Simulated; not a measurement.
# ZnSiP₂: what symmetry allows forces and stress to be

```
CELL_PARAMETERS angstrom
-2.68670 2.68670 5.23003
2.68670 -2.68670 5.23003
2.68670 2.68670 -5.23003
ATOMIC_POSITIONS crystal
Zn 0.00000 0.00000 0.00000
Zn 0.75000 0.25000 0.50000
Si 0.50000 0.50000 0.00000
Si 0.25000 0.75000 0.50000
P 0.37500 0.39230 0.51730
P 0.87500 0.85770 0.48270
P 0.67749 0.12500 0.05249
P 0.14230 0.62500 0.01730
```

Level of theory: DFT PBE, scalar-relativistic, plane waves, PAW.

Cutoff 420 eV; k points 8×8×8 on the computed 8-atom cell (Γ-centred); Gaussian smearing, width 0.02 eV; no spin polarisation.

This distorted cell has space group C2, with 2 operations.

Q: Without a calculation: in which directions can each atom feel a force?

A: A force must be left unchanged by every operation that keeps its atom in place, so it lies in the space that those operations leave fixed. Atoms that the group maps onto each other feel forces of one size.
```
atom site symmetry operations at the site equivalent to atom allowed force (Cartesian)
 Zn1              1                       1                   1              any direction
 Zn2              1                       1                   1              any direction
 Si3              1                       1                   3              any direction
 Si4              1                       1                   3              any direction
  P5              1                       1                   5              any direction
  P6              1                       1                   5              any direction
  P7              2                       2                   7   along (0.00, 1.00, 0.00)
  P8              2                       2                   8   along (0.00, 1.00, 0.00)
```

That leaves 11 independent force components of 24, tied by 1 condition that the forces sum to zero, so 10 remain. A relaxation in this cell that keeps the symmetry moves the atoms in these directions alone.

Q: And the stress tensor?

A: It must be invariant under the point group, which leaves 4 independent components: yz, xy vanish.

Q: Do the computed values obey this?

A: Yes. Forces (eV/Å):
```
Zn1 -1.031  0.788  0.995
Zn2  1.031  0.788 -0.995
Si3 -0.593  1.108 -0.491
Si4  0.593  1.108  0.491
P5  -0.293  0.136 -0.026
P6   0.293  0.136  0.026
P7   0.000 -4.437  0.000
P8   0.000  0.373  0.000
```

Stress (GPa, compression positive, xx yy zz yz xz xy): 4.14 0.57 4.26 0.00 -3.09 0.00. The program imposes the same operations on density, forces and stress, so this confirms the analysis and is no independent test of the calculation.

Cost: 1 run of about 0.46 core-minutes, on AMD EPYC 9R45 (Zen 5) (shared hosts).